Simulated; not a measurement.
**LaCu2**

```
CELL_PARAMETERS angstrom
4.34600 0.00000 0.00000
-2.17300 3.76375 0.00000
0.00000 0.00000 3.80700
ATOMIC_POSITIONS crystal
La 0.00000 0.00000 0.00000
Cu 0.33333 0.66667 0.50000
Cu 0.66667 0.33333 0.50000
```

Atoms are numbered in the order listed.

Conventional cell: a = 4.346 Å, b = 4.346 Å, c = 3.807 Å, α = 90.00°, β = 90.00°, γ = 120.00°. La (atom 1) is surrounded by 12 Cu at 3.15 Å. Cu (atom 2) is surrounded by 3 Cu at 2.51 Å.

The cell is COD entry 2310318, as deposited and not checked against the literature; nothing was relaxed.

Spin–orbit coupling is left out, though it moves levels of the heavy atoms by tenths of an eV or more.

Methods: DFT, PBE, all-electron LAPW, scalar-relativistic; DFT, PBE, PAW with the program's default frozen-core files, scalar-relativistic.

For LAPW: a Γ-centred 11×11×11 k mesh, Fermi–Dirac smearing of 0.05 eV, basis error target 1 meV/atom, no spin polarisation. PAW takes a cutoff of 420 eV at this cell. The runs share mesh, smearing and spin set-up. Values come from LAPW unless marked.

| Property | Result |
| --- | --- |
| Löwdin charges (with 0.20 e of the cell spilling out of the atomic basis, so their sizes and signs hang on that basis) | La1 -0.38, Cu2 0.29 e |
| Pressure at this cell | 0.68 GPa |
| Density of states at the Fermi level (0.2 eV bin) | 2.00 states/eV per cell |
| Volume per atom | 20.76 Å³ |

Question: Stress xx, yy, zz (compression positive): what does the calculation give?

Answer: 0.47, 0.47, 1.11 GPa.

Question: Give the computed value. Band gap.

Answer: none: with an odd electron count and no spin polarisation the bands can't all be full, a metal in this set-up (spin order or a larger cell could open a gap).

Question: Predict this quantity. Bader charges (from the PAW run).

Answer: La1 +1.33, Cu2 -0.67 e.

Run times: of two timed runs behind this (inputs of 3 atoms), the shorter needed 22 s of wall time and the longer 61 s, on one thread (processor not recorded). Launch command: `dft run input.yaml --threads 1 --pin off --max-ram 3072MiB --backend cpu --events-out ev --progress --plain --runs-dir out`. The program was a development build.
